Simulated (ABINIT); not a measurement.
# CdO (P6_3mc) in ABINIT: reference runs, part 2 of 2

ABINIT 10.8.3 (patched build). The steps go on from the part before.

## (3) Single point, PBE

Contents of run.py:

```python
import json, os
import numpy as np
from ase.units import GPa
from ase.calculators.abinit import Abinit, AbinitProfile
from ase import Atoms

atoms = Atoms(['Cd', 'Cd', 'O', 'O'],
              cell=[[3.6438946123, 0.0, 0.0], [-1.8219473062, 3.155705303, 0.0], [0.0, 0.0, 5.72849411]],
              scaled_positions=[[0.3333333333, 0.6666666667, 0.99866152], [0.6666666667, 0.3333333333, 0.49866152], [0.3333333333, 0.6666666667, 0.38623848], [0.6666666667, 0.3333333333, 0.88623848]],
              pbc=True)

profile = AbinitProfile(command='mpirun --bind-to none -np 4 abinit', pp_paths=[os.path.abspath('pseudos')])
params = dict(
    pps='pawxml', xc='PBE',
    ecut=625.8619,
    pawecutdg=1224.5124,
    pawxcdev=0,
    kptopt=1,
    ngkpt=[8, 8, 5],
    nshiftk=1,
    shiftk=[0.0, 0.0, 0.0],
    ixc=11,
    nband=22,
    occopt=3,
    tsmear=0.05,
    nstep=100,
    tolvrs=1e-09,
    prtwf=0,
    prtden=0,
)

atoms.calc = Abinit(profile=profile, directory='run', **params)
energy = atoms.get_potential_energy()
forces = atoms.get_forces()
stress = atoms.get_stress()
print(f'energy {energy:.6f} eV')
print('forces (eV/A)')
print(np.round(forces, 5))
print('stress (GPa, Voigt, tension positive)', np.round(stress / GPa, 4))
json.dump(dict(energy=energy, forces=forces.tolist(), stress=stress.tolist(), cell=atoms.cell.tolist(), frac=atoms.get_scaled_positions(wrap=False).tolist()), open('results.json', 'w'))
```

Potentials or basis: JTH PAW PBE v2.0.

Started as:

```sh
python run.py
```

The log of the run:

```text
energy -3466.635914 eV
forces (eV/A)
[[-0.       0.      -0.01121]
 [-0.      -0.      -0.01121]
 [-0.       0.       0.01121]
 [ 0.      -0.       0.01121]]
stress (GPa, Voigt, tension positive) [-2.3705 -2.3705 -2.3425  0.      0.      0.    ]
```

abinit.in:

```text
ecut 625.8619 eV
ixc 11
kptopt 1
natom 4
nband 22
ngkpt
8 8 5
nshiftk 1
nsppol 1
nstep 100
occopt 3
pawecutdg 1224.5124 eV
pawxcdev 0
prtden 0
prtwf 0
shiftk
0.0 0.0 0.0
tolvrs 1e-09
tsmear 0.05 eV
#Definition of the unit cell
acell
1.00000000000000 1.00000000000000 1.00000000000000 Angstrom
rprim
3.64389461230000 0.00000000000000 0.00000000000000
-1.82194730620000 3.15570530300000 0.00000000000000
0.00000000000000 0.00000000000000 5.72849411000000
chkprim 0 # Allow non-primitive cells
#Definition of the atom types
ntypat 2
znucl 8 48
#Enumerate different atomic species
typat
 2 2 1 1
pseudos "./pseudos/O.GGA_PBE-JTH.xml,
./pseudos/Cd.GGA_PBE-JTH.xml"
#Definition of the atoms
xcart
-0.00000000040729 3.97561250454627 10.81079555392810
3.44298142464267 1.98780625197497 5.39815306324312
-0.00000000040729 3.97561250454627 4.18114161677116
3.44298142464267 1.98780625197497 9.59378410745614
chkexit 1 # abinit.exit file in the running directory terminates after the current SCF
```

abinit.abo:

```text
.Version 10.8.3 of ABINIT
 Symmetries : space group P6_3 m c (#186); Bravais hP (primitive hexag.)
================================================================================
 Values of the parameters that define the memory need of the present run
     intxc =       0    ionmov =       0      iscf =      17    lmnmax =      18
     lnmax =       6     mgfft =      48  mpssoang =       3    mqgrid =    3269
     natom =       4  nloc_mem =       2    nspden =       1   nspinor =       1
    nsppol =       1      nsym =      12    n1xccc =       1    ntypat =       2
    occopt =       3   xclevel =       2
       mpw =        2370          nfft =       43200          nkpt =          30
Pmy_natom=         1
 PAW method is used; the additional fine FFT grid is defined by:
   mgfftf=        72    nfftf =    145800
================================================================================
================================================================================

--------------------------------------------------------------------------------
------------- Echo of variables that govern the present computation ------------
--------------------------------------------------------------------------------
 -outvars: echo values of preprocessed input variables --------
            acell      1.8897261259E+00  1.8897261259E+00  1.8897261259E+00 Bohr
              amu      1.59994000E+01  1.12411000E+02
          chkexit           1
          chkprim           0
             ecut      2.30000006E+01 Hartree
              ixc          11
[... 254 lines left out ...]
Total energy (eV)   : -3.08573678462878E+05
Total energy DC (eV): -3.08573678578389E+05
...

 Cartesian components of stress tensor (hartree/bohr^3)
  sigma(1 1)= -8.05708826E-05  sigma(3 2)=  0.00000000E+00
  sigma(2 2)= -8.05708829E-05  sigma(3 1)=  0.00000000E+00
  sigma(3 3)= -7.96191309E-05  sigma(2 1)=  1.74377762E-13

-Cartesian components of stress tensor (GPa)         [Pressure=  2.3611E+00 GPa]
- sigma(1 1)= -2.37047721E+00  sigma(3 2)=  0.00000000E+00
- sigma(2 2)= -2.37047722E+00  sigma(3 1)=  0.00000000E+00
- sigma(3 3)= -2.34247570E+00  sigma(2 1)=  5.13037090E-09

== END DATASET(S) ==============================================================
================================================================================

 -outvars: echo values of variables after computation  --------
            acell      1.8897261259E+00  1.8897261259E+00  1.8897261259E+00 Bohr
           etotal     -1.2739652433E+02
            fcart     -3.4215470254E-29  3.8097599711E-28 -2.1791995484E-04
                      -1.4663772966E-29 -3.5275555288E-28 -2.1791995484E-04
                      -3.4215470254E-29  1.9754310961E-29  2.1791995484E-04
                       8.3094713474E-29 -4.7974755190E-29  2.1791995484E-04
            rprim      3.6438946123E+00  0.0000000000E+00  0.0000000000E+00
                      -1.8219473062E+00  3.1557053030E+00  0.0000000000E+00
                       0.0000000000E+00  0.0000000000E+00  5.7284941100E+00
           strten     -8.0570882650E-05 -8.0570882893E-05 -7.9619130892E-05
                       0.0000000000E+00  0.0000000000E+00  1.7437776245E-13
           xangst     -6.7489510832E-11  2.1038035353E+00  5.7208266351E+00
                       1.8219473061E+00  1.0519017676E+00  2.8565795801E+00
                      -6.7489510832E-11  2.1038035353E+00  2.2125648577E+00
                       1.8219473061E+00  1.0519017676E+00  5.0768119127E+00
             xred      3.3333333331E-01  6.6666666665E-01  9.9866151998E-01
                       6.6666666665E-01  3.3333333331E-01  4.9866151998E-01
                       3.3333333331E-01  6.6666666665E-01  3.8623847999E-01
                       6.6666666665E-01  3.3333333331E-01  8.8623847999E-01
 Calculation completed.
```

What came out:

- Free energy: -3466.6360 eV
- Pressure: 2.4 GPa
- Largest force: 0.011 eV/Å
- Band gap on the k mesh: none (metal or under the smearing width)
- Valence electrons inside the program's atomic spheres: Cd 10.46; O 4.48

Forces in eV/Å, atoms in the order of the input:
```
Cd   0.000  0.000 -0.011
Cd   0.000  0.000 -0.011
O    0.000  0.000  0.011
O    0.000  0.000  0.011
```

## (4) Single point, PBE (atoms moved at random, drawn with an rms of 0.05 Å)

Contents of run.abi:

```
# Pseudopotentials
pp_dirpath "./"
pseudos "Cd.GGA_PBE-JTH.xml, O.GGA_PBE-JTH.xml"

# Structure
acell 3*1.0 Angstrom
rprim
     3.6438946123     0.0000000000     0.0000000000
    -1.8219473062     3.1557053030     0.0000000000
     0.0000000000     0.0000000000     5.7284941100
ntypat 2
znucl 48 8
natom 4
typat 1 1 2 2
xred
     0.3363390000     0.6683210000     1.0072060000
     0.6713530000     0.3355890000     0.5058400000
     0.3221410000     0.6518510000     0.3846780000
     0.6525010000     0.3250610000     0.8857710000
chkprim 0
chksymtnons 0
tolsym 1.0e-6

# Plane-wave basis
ecut 23.0
pawecutdg 45.0
pawxcdev 0

# k points
kptopt 1
ngkpt 8 8 5
nshiftk 1
shiftk 0.0 0.0 0.0

# Exchange and correlation
ixc 11

# Bands and occupations
nband 22
occopt 3
tsmear 0.00183747

# SCF cycle
nstep 100
tolvrs 1.0e-9

# Output
iomode 3
prtwf 0
prtden 0
prteig 0
prtebands 0
enunit 1
```

Potentials or basis: JTH PAW PBE v2.0.

Started as:

```sh
mpirun --bind-to none -np 4 abinit run.abi > log 2>&1
```

run.abo:

```text
.Version 10.8.3 of ABINIT
 Symmetries : space group P1 (#  1); Bravais aP (primitive triclinic)
================================================================================
 Values of the parameters that define the memory need of the present run
     intxc =       0    ionmov =       0      iscf =      17    lmnmax =      18
     lnmax =       6     mgfft =      48  mpssoang =       3    mqgrid =    3269
     natom =       4  nloc_mem =       2    nspden =       1   nspinor =       1
    nsppol =       1      nsym =       1    n1xccc =       1    ntypat =       2
    occopt =       3   xclevel =       2
       mpw =        2370          nfft =       43200          nkpt =         162
Pmy_natom=         1
 PAW method is used; the additional fine FFT grid is defined by:
   mgfftf=        72    nfftf =    145800
================================================================================
================================================================================

--------------------------------------------------------------------------------
------------- Echo of variables that govern the present computation ------------
--------------------------------------------------------------------------------
 -outvars: echo values of preprocessed input variables --------
            acell      1.8897261259E+00  1.8897261259E+00  1.8897261259E+00 Bohr
              amu      1.12411000E+02  1.59994000E+01
          chkprim           0
      chksymtnons           0
             ecut      2.30000000E+01 Hartree
           enunit           1
                       outvar_i_n : Printing only first  50 k-points.
              ixc          11
                       outvar_i_n : Printing only first  50 k-points.
         kptrlatt        8    0    0      0    8    0      0    0    5
          kptrlen      5.41264249E+01
            natom           4
            nband          22
            ngfft          30      30      48
          ngfftdg          45      45      72
             nkpt         162
            nstep         100
             nsym           1
           ntypat           2
                       prtocc : prtvol=0, do not print more k-points.
           occopt           3
        pawecutdg      4.50000000E+01 Hartree
         pawxcdev           0
           prtden           0
        prtebands           0
           prteig           0
            prtwf           0
            rprim      3.6438946123E+00  0.0000000000E+00  0.0000000000E+00
                      -1.8219473062E+00  3.1557053030E+00  0.0000000000E+00
                       0.0000000000E+00  0.0000000000E+00  5.7284941100E+00
          spgroup           1
           tolsym      1.00000000E-06
           tolvrs      1.00000000E-09
           tsmear      1.83747000E-03 Hartree
            typat      1  1  2  2
           useylm           1
                       outvars : Printing only first  50 k-points.
           xangst      7.9382243795E-03  2.1090241238E+00  5.7697736386E+00
                       1.8349141051E+00  1.0590199869E+00  2.8977014606E+00
                      -1.3790319193E-02  2.0570496575E+00  2.2036256572E+00
                       1.7854008651E+00  1.0257967215E+00  5.0741339563E+00
            xcart      1.5001070003E-02  3.9854779869E+00  1.0903291985E+01
                       3.4674851232E+00  2.0012577372E+00  5.4758621552E+00
                      -2.6059926463E-02  3.8872604800E+00  4.1642489762E+00
                       3.3739186600E+00  1.9384748645E+00  9.5887235036E+00
             xred      3.3633900000E-01  6.6832100000E-01  1.0072060000E+00
                       6.7135300000E-01  3.3558900000E-01  5.0584000000E-01
                       3.2214100000E-01  6.5185100000E-01  3.8467800000E-01
                       6.5250100000E-01  3.2506100000E-01  8.8577100000E-01
            znucl       48.00000    8.00000
[... 140 lines left out ...]

 ----iterations are completed or convergence reached----

 Mean square residual over all n,k,spin=   20.997E-10; max=  54.665E-07
 reduced coordinates (array xred) for    4 atoms
       0.336339000000      0.668321000000      1.007206000000
       0.671353000000      0.335589000000      0.505840000000
       0.322141000000      0.651851000000      0.384678000000
       0.652501000000      0.325061000000      0.885771000000
 rms dE/dt=  3.7735E-02; max dE/dt=  7.2320E-02; dE/dt below (all hartree)
    1       0.027750385235      0.002899418744      0.072319593349
    2       0.022683014011      0.019485687961      0.041192529392
    3      -0.021240538216     -0.020631998472     -0.069002039981
    4      -0.029010520185     -0.001643266633     -0.044773968566

 cartesian coordinates (angstrom) at end:
    1      0.00793822437948     2.10902412380626     5.76977363855666
    2      1.83491410511109     1.05901998692847     2.89770146060240
    3     -0.01379031919284     2.05704965746585     2.20362565724658
    4      1.78540086511968     1.02579672149848     5.07413395630881

 cartesian forces (hartree/bohr) at end:
    1     -0.00402337343831    -0.00280449169150    -0.00668671216718
    2     -0.00328747472165    -0.00516095602479    -0.00381130851638
    3      0.00309123413742     0.00524908980287     0.00636806039248
    4      0.00421961402254     0.00271635791341     0.00412996029108
 frms,max,avg= 4.4780487E-03 6.6867122E-03  -6.620E-06 -8.427E-06  6.094E-06 h/b

 cartesian forces (eV/Angstrom) at end:
    1     -0.20689018056743    -0.14421276109468    -0.34384456448861
    2     -0.16904874707781    -0.26538702912925    -0.19598536383533
    3      0.15895765050716     0.26991905021578     0.32745883141726
    4      0.21698127713807     0.13968074000815     0.21237109690668
 frms,max,avg= 2.3027052E-01 3.4384456E-01  -3.404E-04 -4.333E-04  3.134E-04 e/A
 length scales=  1.889726125908  1.889726125908  1.889726125908 bohr
              =  1.000000000000  1.000000000000  1.000000000000 angstroms
 Fermi (or HOMO) energy (eV) =   3.56257   Average Vxc (eV)=  -9.62776
 Eigenvalues (   eV  ) for nkpt= 162  k points:
 kpt#   1, nband= 22, wtk=  0.00313, kpt=  0.0000  0.0000  0.0000 (reduced coord)
 -13.36969  -13.06664   -3.50682   -3.47321   -3.43679   -3.28126   -3.27219   -2.75185
  -2.74830   -2.49464   -2.49242   -2.32879   -0.54498    2.75811    2.78243    3.26664
   3.42674    3.47603    3.49483    7.55354   10.18916   15.14639
 prteigrs : prtvol=0 or 1, do not print more k-points.

--- !EnergyTerms
iteration_state     : {dtset: 1, }
comment             : Components of total free energy in Hartree
kinetic             :  4.08905209513112E+01
hartree             :  3.04459075352105E+01
xc                  : -1.22746391157230E+01
Ewald energy        : -9.76514282302348E+01
psp_core            :  4.92805693822824E+00
local_psp           : -9.79311170119564E+01
PAW spherical_terms :  4.19741534983171E+00
internal            : -1.27395283583333E+02
'-kT*entropy'       : -4.69468107214279E-05
total_energy        : -1.27395330530143E+02
total_energy_eV     : -3.46660354499015E+03
...

--- !EnergyTermsDC
iteration_state     : {dtset: 1, }
comment             : '"Double-counting" decomposition of free energy'
band_energy         : -3.27235858964879E+00
Ewald energy        : -9.76514282302348E+01
psp_core            :  4.92805693822824E+00
xc_dc               : -2.73179576626693E+01
PAW spherical_terms : -4.08160729509112E+00
internal            : -1.27395294839416E+02
'-kT*entropy'       : -4.69468107214279E-05
total_energy_dc     : -1.27395341786227E+02
total_energy_dc_eV  : -3.46660385128377E+03
...

--- !EnergyTermsWithPAWCore
iteration_state     : {dtset: 1, }
comment             : 'Components of total free energy, including PAW core contributions'
Total energy        : -1.13398723352068E+04
Total energy DC     : -1.13398723464629E+04
Total energy (eV)   : -3.08573646093426E+05
Total energy DC (eV): -3.08573646399720E+05
...

 Cartesian components of stress tensor (hartree/bohr^3)
  sigma(1 1)= -6.74342725E-05  sigma(3 2)=  2.86250527E-05
  sigma(2 2)= -4.21753265E-05  sigma(3 1)=  2.57843375E-05
  sigma(3 3)= -1.67931502E-04  sigma(2 1)=  7.55438069E-06

-Cartesian components of stress tensor (GPa)         [Pressure=  2.7218E+00 GPa]
- sigma(1 1)= -1.98398479E+00  sigma(3 2)=  8.42178125E-01
- sigma(2 2)= -1.24084095E+00  sigma(3 1)=  7.58601399E-01
- sigma(3 3)= -4.94071537E+00  sigma(2 1)=  2.22257553E-01

== END DATASET(S) ==============================================================
================================================================================

 -outvars: echo values of variables after computation  --------
            acell      1.8897261259E+00  1.8897261259E+00  1.8897261259E+00 Bohr
           etotal     -1.2739534179E+02
            fcart     -4.0233734383E-03 -2.8044916915E-03 -6.6867121672E-03
                      -3.2874747216E-03 -5.1609560248E-03 -3.8113085164E-03
                       3.0912341374E-03  5.2490898029E-03  6.3680603925E-03
                       4.2196140225E-03  2.7163579134E-03  4.1299602911E-03
            rprim      3.6438946123E+00  0.0000000000E+00  0.0000000000E+00
                      -1.8219473062E+00  3.1557053030E+00  0.0000000000E+00
                       0.0000000000E+00  0.0000000000E+00  5.7284941100E+00
           strten     -6.7434272536E-05 -4.2175326486E-05 -1.6793150204E-04
                       2.8625052655E-05  2.5784337480E-05  7.5543806938E-06
           xangst      7.9382243795E-03  2.1090241238E+00  5.7697736386E+00
                       1.8349141051E+00  1.0590199869E+00  2.8977014606E+00
                      -1.3790319193E-02  2.0570496575E+00  2.2036256572E+00
                       1.7854008651E+00  1.0257967215E+00  5.0741339563E+00
             xred      3.3633900000E-01  6.6832100000E-01  1.0072060000E+00
                       6.7135300000E-01  3.3558900000E-01  5.0584000000E-01
                       3.2214100000E-01  6.5185100000E-01  3.8467800000E-01
                       6.5250100000E-01  3.2506100000E-01  8.8577100000E-01
 Calculation completed.
```

What came out:

```yaml
Free_energy: -3466.6039 eV
Pressure: 2.7 GPa
Largest_force: 0.453 eV/Å
Band_gap_on_the_k_mesh: none (metal or under the smearing width)
Valence_electrons_inside_the_program's_atomic_spheres: Cd 10.47; O 4.48
```

Forces on the atoms (eV/Å):
```
Cd  -0.207 -0.144 -0.344
Cd  -0.169 -0.265 -0.196
O    0.159  0.270  0.327
O    0.217  0.140  0.212
```

Stress tensor (GPa, compression positive):
```
 1.98 -0.22 -0.76
-0.22  1.24 -0.84
-0.76 -0.84  4.94
```
